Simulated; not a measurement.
**Does SrHgO2 in R-3m form from HgO and SrO?**

Plane-wave DFT with scalar-relativistic PAW potentials, cutoff 420 eV, Γ-centred meshes chosen by cell and gap, Gaussian smearing with energies taken to zero width. Every cell was relaxed (cell and atoms) in a run of its own, within the symmetry of its start. Functional: PBE.

The ternary relaxed to R-3m, 4 atoms in the computed cell, a = 3.894 Å, c = 19.114 Å; sites (symmetry × multiplicity) Sr -3m × 3, Hg -3m × 3, O 3m × 6.

Total energies hold large constants for each element; a whole number of eV per atom of each element is taken off below, which cancels in a balanced reaction.

```tsv
compound	lowest structure computed	structures tried	V (Å³/atom)	gap on mesh (eV)	E (eV per formula unit, common shift removed)
SrHgO2	R-3m	1	20.91	2.35	-7.4536
HgO	P3_221	7	18.91	1.62	-1.0426
SrO	Fm-3m	7	17.52	3.33	-5.6287
```

**Question.** Balance the reaction and work out its energy at 0 K.

**Answer.** The balance is HgO + SrO → SrHgO2. ΔE = -0.782 eV per formula unit, -196 meV/atom, and the volume changes by 14.8 %. The ternary lies below these binaries, so it can form from them; whether it is stable also hangs on other ternaries and on other oxidation states, which this balance leaves out. Against the elements it is bound by 1.71 eV/atom, 9 times the size of this reaction energy: most of the binding is already in the binaries, and stability is decided by the small rest. A lower form of a binary that wasn't tried would raise the value, and a lower form of the ternary would lower it. This functional puts HgO lowest in P3_221, which isn't its usual phase at room temperature.

Spin-orbit coupling is left out, which matters for the bands of heavy elements. An odd mesh misses points on the zone edge, so a gap read on it can be too wide. Each cell of HgO holds chains, and where no dispersion correction was added their binding is poorly described.

Cost: 6 timed runs behind this took 2.9 to 96 s of wall time each (median 26 s), on 1 to 4 threads of Arm Neoverse N1 or Intel Xeon Platinum 8259CL (Skylake/Cascade Lake), where recorded. Launch command of the longest: `dft run input.yaml --threads 1 --pin off --max-ram 2560MiB --backend cpu --events-out ev --progress --plain --runs-dir out`. Some hosts were shared, so the times are rough. The program was a development build.
